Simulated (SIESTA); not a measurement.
Runs of SIESTA 5.4.2 on ZrO2. Symmetry: Pca2_1, No. 29, orthorhombic system. Conventional cell: a = 5.260 Å, b = 5.068 Å, c = 5.077 Å, α = 90.00°, β = 90.00°, γ = 90.00°. Zr (site symmetry 1) has 7 O at 2.05 to 2.26 Å as nearest neighbours. O (site symmetry 1) has 4 Zr at 2.11 to 2.26 Å as nearest neighbours. O (site symmetry 1) has 3 Zr at 2.05 to 2.15 Å as nearest neighbours. Measurements of this composition are mostly on another form, of space group No. 14.

```tsv
task	level	potentials or basis	k mesh	gap on the mesh (eV)	pressure (GPa)	V0 of scaled cells (Å³/atom)	B0 (GPa)	largest force (eV/Å)
equation of state	LDA	PseudoDojo 0.4 standard (LDA files), DZP (energy shift 0.003 Ry; two zetas on semicore shells)	4 × 4 × 4	-	-	(d)	(a)	-
band structure	LDA	PseudoDojo 0.4 standard (LDA files), DZP (energy shift 0.003 Ry; two zetas on semicore shells)	5 × 5 × 5	3.61	-0.7	-	-	(c)
equation of state	PBE	PseudoDojo 0.4 standard (PBE files), DZP (energy shift 0.003 Ry; two zetas on semicore shells)	5 × 5 × 5	-	-	11.83	223	-
band structure	PBEsol	PseudoDojo 0.4 standard (PBEsol files), DZP (energy shift 0.003 Ry; two zetas on semicore shells)	5 × 5 × 5	3.64	4.5	-	-	0.27
single point	PBE	PseudoDojo 0.4 standard (PBE files), DZP (energy shift 0.003 Ry; two zetas on semicore shells)	5 × 5 × 5	3.69	(b)	-	-	0.28
```

Alike in all rows: no spin polarisation; cell as given; smearing fermi-dirac 0.05 eV; grid cutoff 800 Ry; energy shift 0.003 Ry.

Task: Fill in the values left out.

Result: (a) 254; (b) 11.7; (c) 0.26; (d) 11.25.

Caveats: the basis of atomic orbitals isn't converged, which shifts pressures, moduli and gaps; the cell was scaled at fixed shape and fractional positions, which overstates the stiffness of a crystal with free parameters, most of all of layers and chains (some runs); an odd mesh through Γ misses points on the zone boundary, where band edges often lie (some runs).

A k mesh can miss the band edges, and the runs leave out spin-orbit coupling on Zr.

Not every run made on this cell is shown here.

Wall times with 12 atoms in the input: PBEsol band structure, 3.6 min; PBE single point, 3.7 min; LDA band structure, 3.8 min; LDA equation of state, 26 min; PBE equation of state, 34 min. They ran on one thread of various Arm Neoverse and Intel Xeon processors. Each time covers all that its run computed. The hosts were shared, so the times are rough.
